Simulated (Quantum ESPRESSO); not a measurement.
# Si (Im-3m) in Quantum ESPRESSO: settings compared, part 2 of 2

Quantum ESPRESSO 7.5.

**3. Phonons, vdW-DF-cx**

pw.in

```
&CONTROL
  calculation = 'scf'
  prefix = 'pwscf'
  outdir = './tmp'
  pseudo_dir = './pseudo'
  tprnfor = .true.
  tstress = .true.
  disk_io = 'low'
/
&SYSTEM
  ibrav = 0
  nat = 6
  ntyp = 1
  ecutwfc = 36
  nbnd = 19
  input_dft = 'vdw-df-cx'
  occupations = 'smearing'
  smearing = 'mp'
  degauss = 0.01999163
/
&ELECTRONS
  conv_thr = 1.2d-09
  electron_maxstep = 120
  mixing_beta = 0.5
/
ATOMIC_SPECIES
Si    28.0850 Si.upf
CELL_PARAMETERS angstrom
  -3.3360831900    3.3360831900    3.3360831900
   3.3360831900   -3.3360831900    3.3360831900
   3.3360831900    3.3360831900   -3.3360831900
ATOMIC_POSITIONS crystal
Si     0.5000000000    0.7500000000    0.2500000000
Si     0.2500000000    0.7500000000    0.5000000000
Si     0.2500000000    0.5000000000    0.7500000000
Si     0.5000000000    0.2500000000    0.7500000000
Si     0.7500000000    0.5000000000    0.2500000000
Si     0.7500000000    0.2500000000    0.5000000000
K_POINTS automatic
6 6 6 0 0 0
```

scf2.in

```
&CONTROL
  calculation = 'scf'
  prefix = 'pwscf'
  outdir = './tmp'
  pseudo_dir = './pseudo'
  tprnfor = .true.
  tstress = .true.
  disk_io = 'low'
/
&SYSTEM
  ibrav = 0
  nat = 6
  ntyp = 1
  ecutwfc = 36
  nbnd = 19
  input_dft = 'vdw-df-cx'
  occupations = 'smearing'
  smearing = 'mp'
  degauss = 0.01999163
/
&ELECTRONS
  conv_thr = 1d-13
  electron_maxstep = 120
  mixing_beta = 0.5
  startingpot = 'file'
  startingwfc = 'file'
/
ATOMIC_SPECIES
Si    28.0850 Si.upf
CELL_PARAMETERS angstrom
  -3.3360831900    3.3360831900    3.3360831900
   3.3360831900   -3.3360831900    3.3360831900
   3.3360831900    3.3360831900   -3.3360831900
ATOMIC_POSITIONS crystal
Si     0.5000000000    0.7500000000    0.2500000000
Si     0.2500000000    0.7500000000    0.5000000000
Si     0.2500000000    0.5000000000    0.7500000000
Si     0.5000000000    0.2500000000    0.7500000000
Si     0.7500000000    0.5000000000    0.2500000000
Si     0.7500000000    0.2500000000    0.5000000000
K_POINTS automatic
6 6 6 0 0 0
```

ph.in

```
phonons of Si
&INPUTPH
  prefix = 'pwscf'
  outdir = './tmp'
  tr2_ph = 1d-16
  fildyn = 'dyn'
  niter_ph = 60
  alpha_mix(1) = 0.4
/
0.0000000000 0.0000000000 0.0000000000
```

dynmat.in

```
&INPUT
  fildyn = 'dyn'
  asr = 'crystal'
  filout = 'dynmat.disp'
  fileig = 'dynmat.eig'
/
```

Potentials or basis: PseudoDojo 0.4.1 SR PBE standard.

Run with:

```bash
OMP_NUM_THREADS=1 pw.x -in pw.in > pw.out
OMP_NUM_THREADS=1 pw.x -in scf2.in > scf2.out
OMP_NUM_THREADS=1 ph.x -in ph.in > ph.out
OMP_NUM_THREADS=1 dynmat.x -in dynmat.in > dynmat.out
```

pw.out:

```text
This program is part of the open-source Quantum ESPRESSO suite
     for quantum simulation of materials; please cite
         "P. Giannozzi et al., J. Phys.:Condens. Matter 21 395502 (2009);
         "P. Giannozzi et al., J. Phys.:Condens. Matter 29 465901 (2017);
         "P. Giannozzi et al., J. Chem. Phys. 152 154105 (2020);
     in publications or presentations arising from this work. More details at

     IMPORTANT: XC functional enforced from input :
     Exchange-correlation= VDW-DF-CX
                           (   1   4  27   0   1   0   0)
     Any further DFT definition will be discarded
     Please, verify this is what you really want

     Message from routine setup:
     using ibrav=0 with symmetry is DISCOURAGED, use correct ibrav instead

     G-vector sticks info
     --------------------
     sticks:   dense  smooth     PW     G-vecs:    dense   smooth      PW
     Sum        1279    1279    411                29101    29101    5425

     Using Slab Decomposition

     bravais-lattice index     =            0
     lattice parameter (alat)  =      10.9193  a.u.
     unit-cell volume          =    1002.2296 (a.u.)^3
     number of atoms/cell      =            6
     number of atomic types    =            1
     number of electrons       =        24.00
     number of Kohn-Sham states=           19
     kinetic-energy cutoff     =      36.0000  Ry
     charge density cutoff     =     144.0000  Ry
     scf convergence threshold =      1.2E-09
     mixing beta               =       0.5000
     number of iterations used =            8  plain     mixing
     Exchange-correlation= VDW-DF-CX
                           (   1   4  27   0   1   0   0)

     celldm(1)=  10.919339  celldm(2)=   0.000000  celldm(3)=   0.000000
     celldm(4)=   0.000000  celldm(5)=   0.000000  celldm(6)=   0.000000

     crystal axes: (cart. coord. in units of alat)
               a(1) = (  -0.577350   0.577350   0.577350 )
               a(2) = (   0.577350  -0.577350   0.577350 )
               a(3) = (   0.577350   0.577350  -0.577350 )

     reciprocal axes: (cart. coord. in units 2 pi/alat)
               b(1) = ( -0.000000  0.866025  0.866025 )
               b(2) = (  0.866025 -0.000000  0.866025 )
               b(3) = (  0.866025  0.866025  0.000000 )

     PseudoPot. # 1 for Si read from file:
     Si.upf
     Pseudo is Norm-conserving + core correction, Zval =  4.0
     Generated using ONCVPSP code by D. R. Hamann
     Using radial grid of 1510 points,  6 beta functions with:
                l(1) =   0
                l(2) =   0
                l(3) =   1
                l(4) =   1
                l(5) =   2
                l(6) =   2

     atomic species   valence    mass     pseudopotential
     Si                4.00    28.08500     Si( 1.00)

     48 Sym. Ops., with inversion, found

   Cartesian axes

     site n.     atom                  positions (alat units)
         1        Si     tau(   1) = (   0.2886751   0.0000000   0.5773503  )
         2        Si     tau(   2) = (   0.5773503   0.0000000   0.2886751  )
         3        Si     tau(   3) = (   0.5773503   0.2886751   0.0000000  )
         4        Si     tau(   4) = (   0.2886751   0.5773503   0.0000000  )
         5        Si     tau(   5) = (   0.0000000   0.2886751   0.5773503  )
         6        Si     tau(   6) = (   0.0000000   0.5773503   0.2886751  )

     number of k points=    16  Methfessel-Paxton smearing, width (Ry)=  0.0200
                       cart. coord. in units 2pi/alat
        k(    1) = (   0.0000000   0.0000000   0.0000000), wk =   0.0092593
        k(    2) = (   0.1443376   0.1443376   0.0000000), wk =   0.1111111
        k(    3) = (   0.2886751   0.2886751   0.0000000), wk =   0.1111111
        k(    4) = (  -0.4330127  -0.4330127   0.0000000), wk =   0.0555556
        k(    5) = (   0.2886751   0.1443376   0.1443376), wk =   0.2222222
        k(    6) = (   0.4330127   0.2886751   0.1443376), wk =   0.4444444
[... 8 lines left out ...]
        k(   15) = (  -0.8660254  -0.1443376  -0.1443376), wk =   0.1111111
        k(   16) = (  -0.8660254  -0.8660254  -0.8660254), wk =   0.0092593

     Dense  grid:    29101 G-vectors     FFT dimensions: (  45,  45,  45)

     Initial potential from superposition of free atoms

     starting charge      23.9963, renormalised to      24.0000

     %%%%%%%%%%%%%%%%%%%%%%%%%%%%%%%%%%%%%%%%%%%%%%%%%%%%%%%%%%%%%%%%%%%%%%%%
     %                                                                      %
     % You are using vdW-DF, which was implemented by the Thonhauser group. %
     % Please cite the following two papers that made this development      %
     % possible and the two reviews that describe the various versions:     %
     %                                                                      %
     %   T. Thonhauser et al., PRL 115, 136402 (2015).                      %
     %   T. Thonhauser et al., PRB 76, 125112 (2007).                       %
     %   K. Berland et al., Rep. Prog. Phys. 78, 066501 (2015).             %
     %   D.C. Langreth et al., J. Phys.: Condens. Matter 21, 084203 (2009). %
     %                                                                      %
     % If you are calculating stress with vdW-DF, please also cite:         %
     %                                                                      %
     %   R. Sabatini et al., J. Phys.: Condens. Matter 24, 424209 (2012).   %
     %                                                                      %
     %%%%%%%%%%%%%%%%%%%%%%%%%%%%%%%%%%%%%%%%%%%%%%%%%%%%%%%%%%%%%%%%%%%%%%%%

     %%%%%%%%%%%%%%%%%%%%%%%%%%%%%%%%%%%%%%%%%%%%%%%%%%%%%%%%%%%%%%%%%%%%%%%%
     %                                                                      %
     %  vdW-DF NEWS:                                                        %
     %                                                                      %
     %  * vdW-DF3 is now available. DOI: 10.1021/acs.jctc.0c00471           %
     %    use with input_dft = 'vdW-DF3-opt1' or 'vdW-DF3-opt2'             %
     %                                                                      %
     %  * Unscreened and range-separated hybrid vdW-DF-cx functionals       %
     %    DOI: 10.1063/1.4986522 and 10.1088/1361-648X/ac2ad2               %
     %    use with input_dft = 'vdW-DF-cx0'    and 'vdW-DF-ahcx'            %
     %  * Unscreened and range-separated hybrid vdW-DF2-b86r functionals    %
     %    DOI: 10.1063/1.4986522 and DOI: 10.1103/PhysRevX.12.041003        %
     %    use with input_dft = 'vdW-DF2-br0' and 'vdW-DF2-ahbr'             %
     %                                                                      %
     %%%%%%%%%%%%%%%%%%%%%%%%%%%%%%%%%%%%%%%%%%%%%%%%%%%%%%%%%%%%%%%%%%%%%%%%

     Starting wfcs are   24 randomized atomic wfcs

     Self-consistent Calculation

     iteration #  1     ecut=    36.00 Ry     beta= 0.50
     Davidson diagonalization with overlap
     ethr =  1.00E-02,  avg # of iterations =  3.9

     Threshold (ethr) on eigenvalues was too large:
     Diagonalizing with lowered threshold

     Davidson diagonalization with overlap
     ethr =  8.02E-04,  avg # of iterations =  1.9

     total energy              =     -50.64521275 Ry
     estimated scf accuracy    <       0.21003823 Ry

     iteration #  2     ecut=    36.00 Ry     beta= 0.50
     Davidson diagonalization with overlap
     ethr =  8.75E-04,  avg # of iterations =  1.6
[... 39 lines left out ...]
     total energy              =     -50.65214685 Ry
     estimated scf accuracy    <          9.7E-09 Ry

     iteration #  8     ecut=    36.00 Ry     beta= 0.50
     Davidson diagonalization with overlap
     ethr =  4.05E-11,  avg # of iterations =  3.8

     End of self-consistent calculation

          k = 0.0000 0.0000 0.0000 (  3589 PWs)   bands (ev):

    -7.4635  -2.9137  -2.9137  -2.7901  -2.7901  -2.7901   1.4359   1.4359
     1.4359   2.2171   2.2171   2.2171   6.3093   6.3093   6.3093   6.7465
     7.1992   7.1992  11.1090

          k = 0.1443 0.1443 0.0000 (  3653 PWs)   bands (ev):

    -7.3251  -4.0615  -3.4717  -2.8740  -2.0472  -1.6396   1.1052   1.1888
     1.7571   2.0989   2.3878   2.6811   5.4742   5.7834   6.4562   7.1515
     7.8361   8.4361   9.7939
[... 79 lines left out ...]
          k =-0.8660-0.8660-0.8660 (  3564 PWs)   bands (ev):

    -5.9346  -5.9346  -3.4514  -3.4514  -3.4514  -1.2781   2.4805   2.4805
     2.4805   4.3241   4.3241   4.3241   4.6361   4.6361   4.6361   7.0476
     7.5620   7.9104   8.6071

     the Fermi energy is     4.3525 ev

!    total energy              =     -50.65214686 Ry
     estimated scf accuracy    <          1.6E-10 Ry
     smearing contrib. (-TS)   =       0.00047901 Ry
     internal energy E=F+TS    =     -50.65262586 Ry

     The total energy is F=E-TS. E is the sum of the following terms:
     one-electron contribution =       1.09294829 Ry
     hartree contribution      =       8.43345606 Ry
     xc contribution           =     -18.43423012 Ry
     ewald contribution        =     -41.74480009 Ry

     convergence has been achieved in   8 iterations

     Forces acting on atoms (cartesian axes, Ry/au):

     atom    1 type  1   force =    -0.00000000   -0.00000000   -0.00000000
     atom    2 type  1   force =     0.00000000    0.00000000    0.00000000
     atom    3 type  1   force =     0.00000000   -0.00000000    0.00000000
     atom    4 type  1   force =     0.00000000   -0.00000000   -0.00000000
     atom    5 type  1   force =    -0.00000000    0.00000000   -0.00000000
     atom    6 type  1   force =    -0.00000000    0.00000000   -0.00000000

     Total force =     0.000000     Total SCF correction =     0.000000

     Computing stress (Cartesian axis) and pressure

          total   stress  (Ry/bohr**3)                   (kbar)     P=       14.13
   0.00009604   0.00000000   0.00000000           14.13        0.00        0.00
   0.00000000   0.00009604   0.00000000            0.00       14.13        0.00
   0.00000000   0.00000000   0.00009604            0.00        0.00       14.13

=------------------------------------------------------------------------------=
   JOB DONE.
=------------------------------------------------------------------------------=
```

Wall time 17 min (1 thread of Arm Neoverse V1, shared host); peak memory 0.24 GiB.

Results:

- Free energy: -689.1576 eV
- Pressure after relaxing: 1.4 GPa
- Band gap on the k mesh: 0.04 eV, indirect (least direct gap 0.31 eV)
- Highest phonon frequency at Γ: 486 cm⁻¹
- Most unstable mode: 26i cm⁻¹

Phonon frequencies in cm⁻¹ (negative: imaginary):
| q point | frequencies |
| --- | --- |
| (0.000, 0.000, 0.000) | -26 -26 -26 -2 -2 -2 189 367 367 367 430 430 430 469 469 469 486 486 |

Optical modes at Γ, degenerate ones joined, polar ones without the macroscopic field:
| cm⁻¹ | components | symmetry | active in |
| --- | --- | --- | --- |
| 26i | 3 | T1g | silent |
| 189 | 1 | A2g | silent |
| 367 | 3 | T2u | silent |
| 430 | 3 | T2g | Raman |
| 469 | 3 | T1u | IR |
| 486 | 2 | Eg | Raman |

Caveat: the potentials were made for another functional, which shifts forces and pressure; some modes are imaginary; this smearing can shift energies of a crystal with a gap. A k mesh can miss the band edges.
